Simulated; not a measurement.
# HgS under changes of volume

One of the cells (25.047 Å³/atom); the others are scaled copies at fixed shape and fractional positions:

```
CELL_PARAMETERS angstrom
0.00000 2.92585 2.92585
2.92585 0.00000 2.92585
2.92585 2.92585 0.00000
ATOMIC_POSITIONS crystal
Hg 0.00000 0.00000 0.00000
S 0.75000 0.75000 0.75000
```

Measurements of this composition are mostly on another form, of space group No. 152.

| Item | Value |
| --- | --- |
| Program | unnamed code |
| Functional | BHLYP |
| Potentials or basis | built-in PAW |
| Cutoff | 420 eV (not typed: the program's choice for these potentials) |
| k mesh | 4 × 4 × 4 |
| Occupations | fermi-dirac, width 0.05 eV |
| Spin | no spin polarisation |

```tsv
volume (Å³/atom)	energy over the lowest point (meV/atom)	pressure (GPa)	gap on the mesh (eV)
23.544	90.80	10.2	2.91
24.045	62.10	8.1	2.87
24.546	39.51	6.3	2.83
25.047	22.66	4.6	2.78
25.548	?	?	?
26.049	3.41	1.7	2.69
26.550	0.00	0.4	2.64
```

What does the run at 25.548 Å³/atom give?

Energy over the lowest point 10.66 meV/atom; pressure 3.1 GPa; gap on the mesh 2.74 eV.

Worked out: A Birch-Murnaghan fit of order 3 (a polynomial in V^(-2/3)) to the other rows has its minimum at 26.77 Å³/atom, just outside them, with B0 = V·E''(V) = 59 GPa and B' = 4.9. It gives 10.78 meV/atom at 25.548 Å³/atom, against the run's 10.66, and -dE/dV = 3.1 GPa, against 3.1. A straight line through the other rows of the gap, of slope -2.26 eV per unit of ln V (its deformation potential), gives 2.73 eV, against the run's 2.74.

Energies are extrapolated to zero smearing.

Caveats: all runs use coarse meshes; spin-orbit coupling is left out, which moves the levels of the heavy elements; the PAW data sets come from PBE, with cores solved anew for the run's functional, which leaves a small shift of forces and pressure; the thresholds are loose for stress.

Run times: 7 timed runs behind this (BHLYP single point; inputs of 2 atoms) needed 9 to 11 s of wall time each (median 9.6 s), on 2 threads of Arm Neoverse V2. Launch command: `dft run input.yaml --threads 2 --pin off --max-ram 5632MiB --backend cpu --events-out ev --progress --plain --runs-dir out`. The hosts were shared, so the times are rough. The program was a development build.
